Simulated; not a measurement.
CeAl: relaxation of cell and atoms with PBEsol

CeAl:

```
CELL_PARAMETERS angstrom
3.67336 0.00000 0.00000
0.00000 3.67336 0.00000
0.00000 0.00000 3.67336
ATOMIC_POSITIONS crystal
Ce 0.50000 0.50000 0.50000
Al 0.00000 0.00000 0.00000
```

The cell comes from a database or a generator and needn't be the stable form of this composition.

```
Program             : unnamed code
Task                : relaxation of cell and atoms
Functional          : PBEsol
Potentials or basis : built-in PAW
Cutoff              : 420 eV (not typed: the program's choice for these potentials)
k mesh              : 7 × 7 × 7
Occupations         : fermi-dirac, width 0.05 eV
Spin                : collinear spin, ferromagnetic start
Starting moments    : [1.0, 0.0] μB
```

- Relaxed volume: 23.80 Å³/atom
- Relaxed cell: a = 3.624 Å, b = 3.624 Å, c = 3.624 Å, α = 90.00°, β = 90.00°, γ = 90.00°
- Space group after relaxing (to 0.05 Å): Pm-3m (No. 221)
- Energy gained by relaxing: 7.2 meV/atom
- Ionic steps: 4
- Pressure after relaxing: 0.0 GPa
- Band gap on the k mesh: none (metal or under the smearing width)
- Net moment: 0.77 μB per cell
- Absolute moment: 0.77 μB per cell
- Site moments: Ce +0.64; Al +0.02 μB

Step by step:
| step | energy change (eV) | largest force (eV/Å) | volume (Å³) |
| --- | --- | --- | --- |
| 1 | 0.0000 | 0.0000 | 49.57 |
| 2 | -0.0139 | 0.0000 | 47.07 |
| 3 | -0.0147 | 0.0000 | 47.60 |
| 4 | -0.0144 | 0.0000 | 47.60 |

Final structure:
```yaml
crystal:
  lattice:
    - [3.62404, 0.00000, 0.00000]
    - [0.00000, 3.62404, 0.00000]
    - [0.00000, 0.00000, 3.62404]
  atoms:
    - { symbol: Ce, position: [0.50000, 0.50000, 0.50000] }
    - { symbol: Al, position: [0.00000, 0.00000, 0.00000] }
```

Levels at points of the mesh, in eV from the Fermi level:
Spin up:
```tsv
k point	band 4	band 5	band 6	band 7	band 8	band 9	band 10	band 11	band 12	band 13
(0.00, 0.00, 0.00)	-17.14	-7.07	-1.34	-1.34	0.13	0.13	0.13	0.31	0.31	0.31
```
Spin down:
```csv
k point,band 4,band 5,band 6,band 7,band 8,band 9,band 10,band 11
"(0.00, 0.00, 0.00)",-16.88,-6.99,-1.14,-1.14,0.52,0.52,0.52,0.60
```

Run time: 8.2 s on 2 threads of Arm Neoverse V1, with other jobs on the host, peak memory 0.33 GiB.

Caveat: the magnetic or orbital state may not be the lowest; the plane-wave basis is chosen anew once the cell has moved, so the energies of steps on either side of that aren't comparable; spin-orbit coupling is left out, which moves the levels of the heavy elements; without U or exact exchange the f levels are misplaced, which can close gaps and shift moments and volumes; the PAW data sets come from PBE, with cores solved anew for the run's functional, which leaves a small shift of forces and pressure. The state reached can hang on the start; a lower one may exist.
